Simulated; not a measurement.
## Infrared modes and screening in CsBrF6 (R-3)

Perturbation theory with PBEsol on the PBEsol cell, ground state and force constants on a 4×4×4 mesh. Spin-unpolarised throughout; all numbers are computed.

Space group R-3 (No. 148), trigonal; conventional cell a = 8.020 Å, c = 8.026 Å, 18.63 Å³ an atom. Around Cs lie 12 F at 3.15–3.28 Å; around Br lie 6 F at 1.88 Å; around F lie 1 Br at 1.88 Å and 2 Cs at 3.15–3.28 Å.

```cif
data_structure
_symmetry_space_group_name_H-M 'R-3:H'
_symmetry_Int_Tables_number 148
_cell_length_a 8.0196
_cell_length_b 8.0196
_cell_length_c 8.0257
_cell_angle_alpha 90.000
_cell_angle_beta 90.000
_cell_angle_gamma 120.000
_cell_volume 447.01
loop_
_atom_site_label
_atom_site_type_symbol
_atom_site_symmetry_multiplicity
_atom_site_Wyckoff_symbol
_atom_site_fract_x
_atom_site_fract_y
_atom_site_fract_z
_atom_site_occupancy
Cs1 Cs 3 b 0.00000 0.00000 0.50000 1
Br1 Br 3 a 0.00000 0.00000 0.00000 1
F1 F 18 f 0.54896 0.80916 0.52883 1
```

Optical modes without the longitudinal term:
```csv
ω (cm⁻¹),degeneracy,"IR intensity, summed over the level ((D/Å)²/amu)"
33,1,0.00
53,2,1.42
60,1,1.04
60,2,0.00
160,1,0.01
161,2,0.15
182,2,0.13
205,1,0.08
233,2,0.00
234,1,0.00
425,2,0.00
486,1,18.46
498,2,31.83
553,1,0.00
```

The zone-centre optical frequencies run from 33 to 553 cm⁻¹, none imaginary (the rest of the zone wasn't tested). With the long-range field the highest mode reaches 589 cm⁻¹. Of the real levels 8 are infrared active, the strongest at 498 cm⁻¹.

ε∞: 2.35 along x and y, 2.42 along z. With the ions relaxed, ε⁰ is 7.0 along x and y, 7.7 along z. Born charges, averaged over directions: Cs +1.43, Br +4.34, F -0.96 e.

For comparison, on the r2SCAN cell the mean ε∞ is 2.38 with r2SCAN (ground state on 4×4×4; least gap 4.33 eV), 2.43 with PBE (ground state on 4×4×4; least gap 4.10 eV).

The runs are scalar-relativistic, without spin-orbit coupling.

Run times: 8 timed runs behind this took 7.4 s to 2.3 min of wall time each (median 45 s), on 4 threads of Intel Xeon Platinum 8259CL (Skylake/Cascade Lake). Of these: PBE band structure (8 atoms), 7.4 s; r2SCAN single point (8 atoms), 13 s; PBE relaxation (8 atoms), 32 s; PBEsol relaxation (8 atoms), 34 s; r2SCAN relaxation (8 atoms), 65 s; PBEsol phonon run, 84 s. Launch command: `dft run input.yaml --threads 4 --pin off --max-ram 7372MiB --backend cpu --events-out ev --progress --plain --runs-dir out`. Each time covers all that its run computed. The hosts were shared with other jobs. The program was a development build.
